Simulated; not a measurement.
Theory: DFT PBE, scalar-relativistic, plane waves, PAW. All cells share a 420 eV cutoff and Γ-centred k meshes spaced at most 0.3 Å⁻¹ (0.19 for metals, 2π included).

Temperature and zero-point effects are left out. Only the structures computed here compete, so a lower one can exist. No run is spin-polarised.

4 distinct structures were compared, and 3 of them are shown here.

Question: Which of these relaxed structures of KMgH3 is the lowest in energy?
A.

```cif
data_structure
_symmetry_space_group_name_H-M 'P6_3/mmc'
_symmetry_Int_Tables_number 194
_cell_length_a 5.8982
_cell_length_b 5.8982
_cell_length_c 5.2100
_cell_angle_alpha 90.000
_cell_angle_beta 90.000
_cell_angle_gamma 120.000
_cell_volume 156.96
loop_
_atom_site_label
_atom_site_type_symbol
_atom_site_symmetry_multiplicity
_atom_site_Wyckoff_symbol
_atom_site_fract_x
_atom_site_fract_y
_atom_site_fract_z
_atom_site_occupancy
K1 K 2 d 0.33333 0.66667 0.75000 1
Mg1 Mg 2 a 0.00000 0.00000 0.50000 1
H1 H 6 h 0.14639 0.29278 0.25000 1
```

B.

```cif
data_structure
_symmetry_space_group_name_H-M 'Pm-3m'
_symmetry_Int_Tables_number 221
_cell_length_a 4.0250
_cell_length_b 4.0250
_cell_length_c 4.0250
_cell_angle_alpha 90.000
_cell_angle_beta 90.000
_cell_angle_gamma 90.000
_cell_volume 65.21
loop_
_atom_site_label
_atom_site_type_symbol
_atom_site_symmetry_multiplicity
_atom_site_Wyckoff_symbol
_atom_site_fract_x
_atom_site_fract_y
_atom_site_fract_z
_atom_site_occupancy
K1 K 1 a 0.00000 0.00000 0.00000 1
Mg1 Mg 1 b 0.50000 0.50000 0.50000 1
H1 H 3 c 0.00000 0.50000 0.50000 1
```

C.

```cif
data_structure
_symmetry_space_group_name_H-M 'I4mm'
_symmetry_Int_Tables_number 107
_cell_length_a 3.8762
_cell_length_b 3.8762
_cell_length_c 12.6308
_cell_angle_alpha 90.000
_cell_angle_beta 90.000
_cell_angle_gamma 90.000
_cell_volume 189.77
loop_
_atom_site_label
_atom_site_type_symbol
_atom_site_symmetry_multiplicity
_atom_site_Wyckoff_symbol
_atom_site_fract_x
_atom_site_fract_y
_atom_site_fract_z
_atom_site_occupancy
K1 K 2 a 0.00000 0.00000 0.13498 1
Mg1 Mg 2 a 0.00000 0.00000 0.48212 1
H1 H 4 b 0.00000 0.50000 0.46512 1
H2 H 2 a 0.50000 0.50000 0.13326 1
```

Answer: B. The Pm-3m (No. 221) one; the nearest of the others lies 57 meV/atom higher.

Wall times, where recorded: PBE relaxation (2 atoms), 9.1 s on one thread; PBE cell relaxation (9 runs, 2 to 10 atoms), 1.2 to 98 s each on 1 to 4 threads. They ran on Arm Neoverse N1 or Intel Xeon Platinum 8488C (Sapphire Rapids), where recorded. Launch command of the longest: `dft run input.yaml --threads 1 --pin off --max-ram 2560MiB --backend cpu --events-out ev --progress --plain --runs-dir out`. This isn't a like-for-like benchmark. Some hosts were shared with other jobs. The program was a development build.
